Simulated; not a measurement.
## HfPd under changes of volume

One of the cells (18.060 Å³/atom); the others are scaled copies at fixed shape and fractional positions:

```
CELL_PARAMETERS angstrom
3.30558 0.00000 0.00000
0.00000 3.30558 0.00000
0.00000 0.00000 3.30558
ATOMIC_POSITIONS crystal
Hf 0.00000 0.00000 0.00000
Pd 0.50000 0.50000 0.50000
```

The cell comes from a database or a generator and needn't be the stable form of this composition.

```yaml
Program: an electronic-structure code
Functional: PBE
Potentials_or_basis: built-in PAW
Cutoff: "420 eV (not typed: the program's choice for these potentials)"
k_mesh: 8 × 8 × 8
Occupations: fermi-dirac, width 0.05 eV
Spin: no spin polarisation
```

| volume (Å³/atom) | energy over the lowest point (meV/atom) | pressure (GPa) |
| --- | --- | --- |
| 16.976 | 69.92 | 15.7 |
| 17.337 | 39.30 | 11.3 |
| 17.699 | 18.04 | 7.4 |
| 18.060 | 5.22 | 3.9 |
| 18.421 | 0.00 | 0.7 |
| 18.782 | 1.63 | -2.2 |
| 19.143 | ? | ? |

Task: What does the run at 19.143 Å³/atom give?

Result: Energy over the lowest point 9.42 meV/atom; pressure -4.8 GPa.

Worked out: A Birch-Murnaghan fit of order 3 (a polynomial in V^(-2/3)) to the other rows has its minimum at 18.51 Å³/atom with B0 = V·E''(V) = 151 GPa and B' = 4.3. It gives 9.41 meV/atom at 19.143 Å³/atom, against the run's 9.42, and -dE/dV = -4.7 GPa, against -4.8.

Energies are extrapolated to zero smearing.

Timing: 7 timed runs behind this (PBE single point; inputs of 2 atoms) needed 3.3 to 7.9 s of wall time each (median 3.9 s), on one thread of Intel Xeon at 2.3 GHz. Launch command: `dft run input.yaml --threads 1 --pin off --max-ram 3584MiB --backend cpu --events-out ev --progress --plain --runs-dir out`. The hosts were shared with other jobs. The program was a development build.
